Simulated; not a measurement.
# GdAl2 (Fd-3m): equation of state

Aim: energy against volume of GdAl2 in PBEsol, for its equilibrium volume and stiffness.

Everything below comes from runs of the program. Logs are shortened: lines on timing, memory, paths and dates and some standing lists are left out, and cuts for length are marked.

## (1) The crystal as given

The structure is cubic, space group Fd-3m (No. 227). The conventional cell has a = 7.884 Å, b = 7.884 Å, c = 7.884 Å, α = 90.00°, β = 90.00°, γ = 90.00°. Gd (site symmetry -43m) has 12 Al at 3.27 Å and 4 Gd at 3.41 Å as nearest neighbours. Al (site symmetry -3m) has 6 Al at 2.79 Å as nearest neighbours.

The cell comes from a database or a generator and needn't be the stable form of this composition.

## (2) Single point, PBEsol, collinear spin, ferromagnetic start, 19.20 Å³/atom (volume scaled by 0.94)

File input.yaml:

```yaml
crystal:
  lattice:
    - [0.0, 3.8617183936, 3.8617183936]
    - [3.8617183936, 0.0, 3.8617183936]
    - [3.8617183936, 3.8617183936, 0.0]
  atoms:
    - { symbol: Gd, position: [0.25, 0.25, 0.25], spin: 7.0 }
    - { symbol: Gd, position: [0.0, 0.0, 0.0], spin: 7.0 }
    - { symbol: Al, position: [0.625, 0.625, 0.125] }
    - { symbol: Al, position: [0.625, 0.125, 0.625] }
    - { symbol: Al, position: [0.125, 0.625, 0.625] }
    - { symbol: Al, position: [0.625, 0.625, 0.625] }
hamiltonian:
  xc: pbesol
  pseudopotentials: { kind: paw }
magnetization:
  spin_polarized: true
kpoints:
  mp_grid: { grid: [6, 6, 6] }
scf:
  occupations: { method: fermi_dirac, width: 0.05 }
output:
  forces: true
  stress: true
  eigenvalues: true
```

Potentials or basis: built-in PAW.

Run with:

```bash
$ dft run input.yaml --threads 2 --pin off --max-ram 5632MiB --backend cpu --events-out ev --progress --plain --runs-dir out
```

The log of the run:

```text
Warning: RAYON_NUM_THREADS=2 ignored (pool sized by the plan → 2); use --threads N
Engine: dft, aarch64-unknown-linux-gnu
Pseudopotentials: kind: paw
Pseudopotential: Gd, paw, valence charge 18, recommended cutoff 420 eV (normal), Gd.paw
Pseudopotential: Al, paw, valence charge 3, recommended cutoff 420 eV (normal), Al.paw
Functional definition: PBEsol
  exchange = pbesol_x
  correlation = pbesol_c
Crystal: 6 atoms, lattice volume = 115.179 Å³
Basis set: ecut = 420 eV, 2229 PW (Γ), exchange–correlation on 80×80×80 points (8 copies of the dense FFT grid, shifted against one another)
Bands: 38, of which v1, the nominal top of the filled ones, is band 24 counted from 1 (23 counted from 0)
Symmetry: 48 space group operations
Space group: Fd-3m (ITA 227), of the structure as read, at distance tolerance 4.9e-5 Å
Magnetic group: BNS 227.128 (UNI 1630), of the structure as read, at distance tolerance 4.9e-5 Å
k-points: 16 of 216
Non-local potential: Gd, projectors of the file, l = 0: 3, l = 1: 2, l = 2: 2, l = 3: 3
Non-local potential: Al, projectors of the file, l = 0: 2, l = 1: 2, l = 2: 1
PAW form: soft (Blöchl's): semilocal exchange-correlation on the pseudo side does not see the compensation charge
PAW frozen core: Gd, regenerated for the run's functional, and the local potential with it (the file was generated under x = pbe(κ = 0.804, μ = 0.2195149727645171), c = pbe(β = 0.06672455060314922))
PAW frozen core: Al, regenerated for the run's functional, and the local potential with it (the file was generated under x = pbe(κ = 0.804, μ = 0.2195149727645171), c = pbe(β = 0.06672455060314922))
PAW one-centre angular grid: Gd, 590 points (default); XC on 64 Gauss nodes
PAW one-centre angular grid: Al, 110 points (default); XC on 64 Gauss nodes
Initial density: superposition of atomic densities (chi_scale 0.1, normalization cell)
Starting moments: Σ|m| = 14 μB on 2 of 6 sites
Initial wavefunctions: pseudopotential atomic-orbital guess
Functional: x = pbesol(κ = 0.804, μ = 0.12345679012345678), c = pbesol(β = 0.046)
iter 1 solved again at ethr=3.05e-3 eV; its pass at ethr=3.10e-3 eV (dr2=1.47e0 eV) is discarded
SCF iter   1: F=—  HF=-20557.024827 eV  |F-HF|=—  |Δ(HF+E_count)|=         —  Δρ=2.90e-2 (↑1.01e-2 ↓2.90e-2)  dr2=1.47e0  dr2_m=1.89e-1  M=14.246 μB ∫|m|=14.282 μB  β_m=0.30  ethr=3.05e-3  ⟨swp⟩=1.0  Hψ=6758  notcnv=0
Mixer restart at iter 1: flushing history
preconditioner: auto → Kerker (q_TF=auto, 2.358 Å⁻¹)  [metal: Δε(μ)=0.020 eV  Ē_g=9.735 eV  σ=0.050 eV  W_gap=0.10  n_scr=26 (ndim 8)  ℏωp=23.0 eV  f_vac=0.000  D(μ)=4.77/eV (n_scr^D=50)]
spin=Collinear: Kerker preconditioning applied to the charge; magnetization (m = ρ↑ − ρ↓) channel mixes plain (no charge-response kernel on spin).
SCF iter   2: F=—  HF=-20557.171210 eV  |F-HF|=—  |Δ(HF+E_count)|=   1.46e-1  Δρ=2.29e-2 (↑8.72e-3 ↓2.29e-2)  dr2=7.87e-1  dr2_m=1.56e-1  M=14.338 μB ∫|m|=14.381 μB  β_m=0.55  ethr=3.05e-3  ⟨swp⟩=2.8  Hψ=1896  notcnv=0
SCF iter   3: F=—  HF=-20557.356574 eV  |F-HF|=—  |Δ(HF+E_count)|=   1.85e-1  Δρ=1.08e-2 (↑5.20e-3 ↓1.08e-2)  dr2=2.94e-1  dr2_m=1.02e-2  M=14.567 μB ∫|m|=14.667 μB  β_m=0.54  ethr=1.64e-3  ⟨swp⟩=3.7  Hψ=2734  notcnv=0  defer=14
SCF iter   4: F=—  HF=-20557.376879 eV  |F-HF|=—  |Δ(HF+E_count)|=   2.03e-2  Δρ=1.68e-3 (↑1.28e-3 ↓1.68e-3)  dr2=4.41e-3  dr2_m=9.94e-4  M=14.688 μB ∫|m|=14.819 μB  β_m=0.77  ethr=6.12e-4  ⟨swp⟩=3.4  Hψ=2884  notcnv=0  defer=14
SCF iter   5: F=—  HF=-20557.380703 eV  |F-HF|=—  |Δ(HF+E_count)|=   3.82e-3  Δρ=6.23e-4 (↑5.76e-4 ↓6.23e-4)  dr2=3.80e-4  dr2_m=2.87e-4  M=14.698 μB ∫|m|=14.840 μB  β_m=0.88  ethr=9.18e-6  ⟨swp⟩=2.3  Hψ=2472  notcnv=0  defer=13
SCF iter   6: F=—  HF=-20557.381246 eV  |F-HF|=—  |Δ(HF+E_count)|=   5.43e-4  Δρ=1.16e-4 (↑1.16e-4 ↓1.03e-4)  dr2=4.82e-5  dr2_m=3.62e-7  M=14.710 μB ∫|m|=14.857 μB  β_m=0.91  ethr=7.91e-7  ⟨swp⟩=2.0  Hψ=1995  notcnv=0  defer=13
SCF iter   7: F=—  HF=-20557.381238 eV  |F-HF|=—  |Δ(HF+E_count)|=   7.87e-6  Δρ=3.59e-5 (↑1.61e-5 ↓3.59e-5)  dr2=2.16e-6  dr2_m=2.78e-7  M=14.710 μB ∫|m|=14.857 μB  β_m=0.96  ethr=1.00e-7  ⟨swp⟩=2.2  Hψ=1981  notcnv=0  defer=13
SCF iter   8: F=—  HF=-20557.381242 eV  |F-HF|=—  |Δ(HF+E_count)|=   4.24e-6  Δρ=1.19e-5 (↑7.32e-6 ↓1.19e-5)  dr2=3.67e-7  dr2_m=2.23e-8  M=14.711 μB ∫|m|=14.859 μB  β_m=0.98  ethr=4.51e-9  ⟨swp⟩=2.0  Hψ=2006  notcnv=0  defer=13
SCF iter   9: F=—  HF=-20557.381242 eV  |F-HF|=—  |Δ(HF+E_count)|=   1.90e-9  Δρ=1.93e-6 (↑9.94e-7 ↓1.93e-6)  dr2=4.26e-9  dr2_m=1.53e-9  M=14.710 μB ∫|m|=14.858 μB  β_m=0.98  ethr=7.65e-10  ⟨swp⟩=2.0  Hψ=1933  notcnv=0  defer=13
SCF iter  10: F=-20557.381242 eV  HF=-20557.381242 eV  |F-HF|=3.71e-10  |Δ(HF+E_count)|=  9.42e-10  Δρ=5.10e-7 (↑5.10e-7 ↓4.79e-7)  dr2=2.16e-10  dr2_m=1.77e-10  M=14.710 μB ∫|m|=14.858 μB  ethr=8.87e-12  ⟨swp⟩=5.1  Hψ=4289  notcnv=0
SCF 1 converged in 10 iterations: F = -20557.381242 eV  dr2 = 2.16e-10
SCF converged after 10 iterations
Magnetization: 14.7103 μB (31.3552 up, 16.6448 down)
Absolute magnetization: 14.8585 μB (∫|ρ↑−ρ↓|, with the PAW one-centre terms)
Spin contamination: 0.0599 ħ² per cell (⟨S²⟩ above its minimum at these occupations)
Per-site moments (μB) at R_I (Å): [(7.139452195875126, 1.3208116925009725), (7.139452195875127, 1.3208116925009727), (-0.010283989304473575, 1.1263919960482947), (-0.01028398930447449, 1.1263919960482947), (-0.010283989304474514, 1.1263919960482947), (-0.010283989304474104, 1.1263919960482947)]
Free energy (F): -20557.381242 eV
Harris-Foulkes:  -20557.381242 eV  (|F-HF|=3.71e-10)
Internal energy: -20557.357058 eV  (E = F + TS)
E sigma→0 (E₀):  -20557.369150 eV
Entropy (-TS):   -0.024185 eV (-4.031 meV/atom)
Fermi energy:    11.494319 eV
--- Per-component energies (eV) ---
  E_band       = 7.212578
  E_kinetic    = 909.187406
  E_local      = -4958.257057  (includes V_loc(G=0)·N_el)
  E_nonlocal   = 623.785718
  E_hartree    = 2142.820676
  E_xc         = -625.711055
  E_vxc        = -627.785377  (∫ρ·V_xc dr)
  E_paw        = -14512.452035  (= ΣΔE_a)
  E_vpaw       = -225.358774  (= ΣTr[D̂ρ^β])
  E_aug_tail   = -0.000010  (compensation charges beyond the density's cutoff)
  E_ewald      = -4138.129598
  E_core_change = 1.398898  (= ΣΔE_core)
  E_smearing   = -0.024185  (= −TS)
  E_closure    = 0.000000  (closes the sum)
  Σ components = -20557.381242   (vs F -20557.381242, Δ=0.00e0)
--- Forces (eV/Å), atoms counted from 1 ---
  atom   1  Gd     0.00000000    -0.00000000    -0.00000000
  atom   2  Gd    -0.00000000    -0.00000000     0.00000000
  atom   3  Al     0.00000000    -0.00000000     0.00000000
  atom   4  Al     0.00000000     0.00000000    -0.00000000
  atom   5  Al     0.00000000    -0.00000000     0.00000000
  atom   6  Al     0.00000000    -0.00000000    -0.00000000
  max |Σ_I F_I| component: 5.78e-18 eV/Å
--- Stress (GPa, compression-positive) ---
        3.594427       0.000000       0.000000
       -0.000000       3.594427       0.000000
       -0.000000       0.000000       3.594427
  P = ⅓ Tr σ = 3.5944 GPa (35.944 kbar)
--- Band table (eV; the first three rows and the last of 32) ---
  k-point 0 ↑: bands = ["-33.2171", "-33.1074", "-10.8614", "-10.8614", "-10.8614", "-10.4838", "-10.4838", "-10.4838", "2.0437", "7.1458", "7.1458", "7.1458", "7.1459", "7.1606", "7.1989", "7.1989", "7.1989", "7.2825", "7.2825", "7.2825", "7.3133", "7.3133", "7.3133", "7.8434", "8.7507", "8.7507", "8.7507", "9.0135", "9.0135", "9.0372", "9.0372", "9.0372", "12.1027", "14.2466", "14.2466", "14.2466", "15.4487", "15.4487"]
  k-point 1 ↑: bands = ["-33.2117", "-33.1128", "-10.8750", "-10.8750", "-10.8653", "-10.4855", "-10.4699", "-10.4699", "2.2764", "6.5713", "7.1395", "7.1395", "7.1620", "7.2001", "7.2140", "7.2140", "7.2538", "7.2687", "7.2687", "7.2758", "7.3074", "7.3074", "7.3125", "7.4014", "8.1273", "8.1273", "8.3707", "9.1778", "9.1778", "9.8648", "9.8648", "10.0547", "12.8097", "13.7092", "14.2205", "14.2205", "15.0286", "15.0286"]
  k-point 2 ↑: bands = ["-33.1986", "-33.1260", "-10.8997", "-10.8997", "-10.8760", "-10.4856", "-10.4447", "-10.4447", "2.9048", "5.3716", "7.1336", "7.1336", "7.1597", "7.2024", "7.2265", "7.2265", "7.2385", "7.2494", "7.2494", "7.2569", "7.2916", "7.2972", "7.2972", "7.3108", "7.6889", "7.6889", "8.1126", "9.5223", "9.5223", "10.7784", "10.7784", "11.1825", "12.6876", "13.9171", "13.9171", "14.1912", "14.3718", "14.3718"]
  k-point 15 ↓: bands = ["-30.0539", "-30.0539", "-8.7328", "-8.7328", "-8.3959", "-8.3959", "-8.0378", "-8.0378", "4.2841", "4.2841", "7.2239", "7.2239", "9.3977", "9.3977", "10.7324", "10.7324", "11.7657", "11.7657", "12.1899", "12.1899", "12.3355", "12.3355", "12.3466", "12.3466", "12.4149", "12.4149", "12.5344", "12.5344", "12.6004", "12.6004", "12.6858", "12.6858", "13.2422", "13.2422", "14.2964", "14.2964", "15.5122", "15.5122"]
```

Wall time 7 s (2 threads of Arm Neoverse V2, shared host); peak memory 0.48 GiB.

Results:

- Free energy: -20557.3812 eV
- Pressure: 3.6 GPa
- Band gap on the k mesh: none (metal or under the smearing width)
- Net moment: 14.71 μB per cell
- Absolute moment: 14.86 μB per cell
- Site moments: Gd +7.14; Al -0.01 μB

Caveat: spin-orbit coupling is left out, which moves the levels of the heavy elements; without U or exact exchange the f levels are misplaced, which can close gaps and shift moments and volumes; the PAW data sets come from PBE, with cores solved anew for the run's functional, which leaves a small shift of forces and pressure.

## (3) Single point, PBEsol, collinear spin, ferromagnetic start, 19.60 Å³/atom (volume scaled by 0.96)

input.yaml, as its differences from that of step 2:

```diff
@@ -2,5 +2,5 @@
   lattice:
-    - [0.0, 3.8617183936, 3.8617183936]
-    - [3.8617183936, 0.0, 3.8617183936]
-    - [3.8617183936, 3.8617183936, 0.0]
+    - [0.0, 3.8889144896, 3.8889144896]
+    - [3.8889144896, 0.0, 3.8889144896]
+    - [3.8889144896, 3.8889144896, 0.0]
   atoms:
```

Potentials or basis: built-in PAW.

Run with:

```bash
$ dft run input.yaml --threads 2 --pin off --max-ram 5632MiB --backend cpu --events-out ev --progress --plain --runs-dir out
```

Wall time 6.8 s (2 threads of Arm Neoverse V2, shared host); peak memory 0.48 GiB.

The run converged. Its results:

```
Free energy            : -20557.4213 eV
Pressure               : 1.7 GPa
Band gap on the k mesh : none (metal or under the smearing width)
Net moment             : 14.70 μB per cell
Absolute moment        : 14.86 μB per cell
Site moments           : Gd +7.14; Al -0.01 μB
```

Caveat: spin-orbit coupling is left out, which moves the levels of the heavy elements; without U or exact exchange the f levels are misplaced, which can close gaps and shift moments and volumes; the PAW data sets come from PBE, with cores solved anew for the run's functional, which leaves a small shift of forces and pressure.

## (4) Single point, PBEsol, collinear spin, ferromagnetic start, 20.01 Å³/atom (volume scaled by 0.98)

input.yaml, as its differences from that of step 3:

```diff
@@ -2,5 +2,5 @@
   lattice:
-    - [0.0, 3.8889144896, 3.8889144896]
-    - [3.8889144896, 0.0, 3.8889144896]
-    - [3.8889144896, 3.8889144896, 0.0]
+    - [0.0, 3.915735437, 3.915735437]
+    - [3.915735437, 0.0, 3.915735437]
+    - [3.915735437, 3.915735437, 0.0]
   atoms:
@@ -25 +25,5 @@
   eigenvalues: true
+  write_density: true
+  write_potential: true
+  elf: true
+  volumetric_format: npy
```

Run with:

```bash
$ dft run input.yaml --threads 2 --pin off --max-ram 5632MiB --backend cpu --events-out ev --progress --plain --runs-dir out
```

It took 7.8 s on 2 threads of Arm Neoverse V2, shared host; peak memory 0.48 GiB.

Results (log left out):

| Item | Value |
| --- | --- |
| Free energy | -20557.4336 eV |
| Pressure | 0.0 GPa |
| Band gap on the k mesh | none (metal or under the smearing width) |
| Net moment | 14.69 μB per cell |
| Absolute moment | 14.86 μB per cell |
| Site moments | Gd +7.14; Al -0.01 μB |

Caveat: spin-orbit coupling is left out, which moves the levels of the heavy elements; without U or exact exchange the f levels are misplaced, which can close gaps and shift moments and volumes; the PAW data sets come from PBE, with cores solved anew for the run's functional, which leaves a small shift of forces and pressure.

## (5) Single point, PBEsol, collinear spin, ferromagnetic start, 20.42 Å³/atom

input.yaml, as its differences from that of step 4:

```diff
@@ -2,5 +2,5 @@
   lattice:
-    - [0.0, 3.915735437, 3.915735437]
-    - [3.915735437, 0.0, 3.915735437]
-    - [3.915735437, 3.915735437, 0.0]
+    - [0.0, 3.9421939115, 3.9421939115]
+    - [3.9421939115, 0.0, 3.9421939115]
+    - [3.9421939115, 3.9421939115, 0.0]
   atoms:
@@ -25,5 +25 @@
   eigenvalues: true
-  write_density: true
-  write_potential: true
-  elf: true
-  volumetric_format: npy
```

Run with:

```bash
$ dft run input.yaml --threads 2 --pin off --max-ram 5632MiB --backend cpu --events-out ev --progress --plain --runs-dir out
```

Wall time 6.7 s (2 threads of Arm Neoverse V2, shared host); peak memory 0.48 GiB.

Results (log left out):

```yaml
Free_energy: -20557.4206 eV
Pressure: -1.6 GPa
Band_gap_on_the_k_mesh: none (metal or under the smearing width)
Net_moment: 14.68 μB per cell
Absolute_moment: 14.86 μB per cell
Site_moments: Gd +7.15; Al -0.01 μB
```

Caveat: spin-orbit coupling is left out, which moves the levels of the heavy elements; without U or exact exchange the f levels are misplaced, which can close gaps and shift moments and volumes; the PAW data sets come from PBE, with cores solved anew for the run's functional, which leaves a small shift of forces and pressure.

## (6) Single point, PBEsol, collinear spin, ferromagnetic start, 20.83 Å³/atom (volume scaled by 1.02)

input.yaml, as its differences from that of step 5:

```diff
@@ -2,5 +2,5 @@
   lattice:
-    - [0.0, 3.9421939115, 3.9421939115]
-    - [3.9421939115, 0.0, 3.9421939115]
-    - [3.9421939115, 3.9421939115, 0.0]
+    - [0.0, 3.9683019168, 3.9683019168]
+    - [3.9683019168, 0.0, 3.9683019168]
+    - [3.9683019168, 3.9683019168, 0.0]
   atoms:
```

Potentials or basis: built-in PAW.

Run with:

```bash
$ dft run input.yaml --threads 2 --pin off --max-ram 5632MiB --backend cpu --events-out ev --progress --plain --runs-dir out
```

It took 7.9 s on 2 threads of Arm Neoverse V2, shared host; peak memory 0.48 GiB.

It converged, with:

```yaml
Free_energy: -20557.3851 eV
Pressure: -3.0 GPa
Band_gap_on_the_k_mesh: none (metal or under the smearing width)
Net_moment: 14.67 μB per cell
Absolute_moment: 14.86 μB per cell
Site_moments: Gd +7.15; Al -0.02 μB
```

Caveat: spin-orbit coupling is left out, which moves the levels of the heavy elements; without U or exact exchange the f levels are misplaced, which can close gaps and shift moments and volumes; the PAW data sets come from PBE, with cores solved anew for the run's functional, which leaves a small shift of forces and pressure.

## (7) Single point, PBEsol, collinear spin, ferromagnetic start, 21.24 Å³/atom (volume scaled by 1.04)

input.yaml, as its differences from that of step 6:

```diff
@@ -2,5 +2,5 @@
   lattice:
-    - [0.0, 3.9683019168, 3.9683019168]
-    - [3.9683019168, 0.0, 3.9683019168]
-    - [3.9683019168, 3.9683019168, 0.0]
+    - [0.0, 3.9940708331, 3.9940708331]
+    - [3.9940708331, 0.0, 3.9940708331]
+    - [3.9940708331, 3.9940708331, 0.0]
   atoms:
```

Run with:

```bash
$ dft run input.yaml --threads 2 --pin off --max-ram 5632MiB --backend cpu --events-out ev --progress --plain --runs-dir out
```

Wall time 7 s (2 threads of Arm Neoverse V2, shared host); peak memory 0.48 GiB.

The run converged. Its results:

```
Free energy            : -20557.3291 eV
Pressure               : -4.3 GPa
Band gap on the k mesh : none (metal or under the smearing width)
Net moment             : 14.66 μB per cell
Absolute moment        : 14.85 μB per cell
Site moments           : Gd +7.15; Al -0.02 μB
```

Caveat: spin-orbit coupling is left out, which moves the levels of the heavy elements; without U or exact exchange the f levels are misplaced, which can close gaps and shift moments and volumes; the PAW data sets come from PBE, with cores solved anew for the run's functional, which leaves a small shift of forces and pressure.

## (8) Single point, PBEsol, collinear spin, ferromagnetic start, 21.65 Å³/atom (volume scaled by 1.06)

input.yaml, as its differences from that of step 7:

```diff
@@ -2,5 +2,5 @@
   lattice:
-    - [0.0, 3.9940708331, 3.9940708331]
-    - [3.9940708331, 0.0, 3.9940708331]
-    - [3.9940708331, 3.9940708331, 0.0]
+    - [0.0, 4.0195114606, 4.0195114606]
+    - [4.0195114606, 0.0, 4.0195114606]
+    - [4.0195114606, 4.0195114606, 0.0]
   atoms:
```

Run with:

```bash
$ dft run input.yaml --threads 2 --pin off --max-ram 5632MiB --backend cpu --events-out ev --progress --plain --runs-dir out
```

It took 6.9 s on 2 threads of Arm Neoverse V2, shared host; peak memory 0.49 GiB.

The run converged. Its results:

* Free energy: -20557.2547 eV
* Pressure: -5.4 GPa
* Band gap on the k mesh: none (metal or under the smearing width)
* Net moment: 14.66 μB per cell
* Absolute moment: 14.85 μB per cell
* Site moments: Gd +7.15; Al -0.02 μB

Caveat: spin-orbit coupling is left out, which moves the levels of the heavy elements; without U or exact exchange the f levels are misplaced, which can close gaps and shift moments and volumes; the PAW data sets come from PBE, with cores solved anew for the run's functional, which leaves a small shift of forces and pressure.

## (9) Equation of state, PBEsol, collinear spin, ferromagnetic start

Potentials or basis: built-in PAW.

No new run: the results of the series are fitted here.

What came out:

| Property | Result |
| --- | --- |
| Equilibrium volume | 20.00 Å³/atom |
| Bulk modulus | 81 GPa |
| Pressure derivative of the bulk modulus | 4.0 |

Energy against volume, from the lowest point:
```csv
volume (Å³/atom),energy (meV/atom)
19.196,8.72
19.605,2.05
20.013,0.00
20.422,2.15
20.830,8.07
21.239,17.41
21.647,29.81
```

Caveat: spin-orbit coupling is left out, which moves the levels of the heavy elements; without U or exact exchange the f levels are misplaced, which can close gaps and shift moments and volumes.
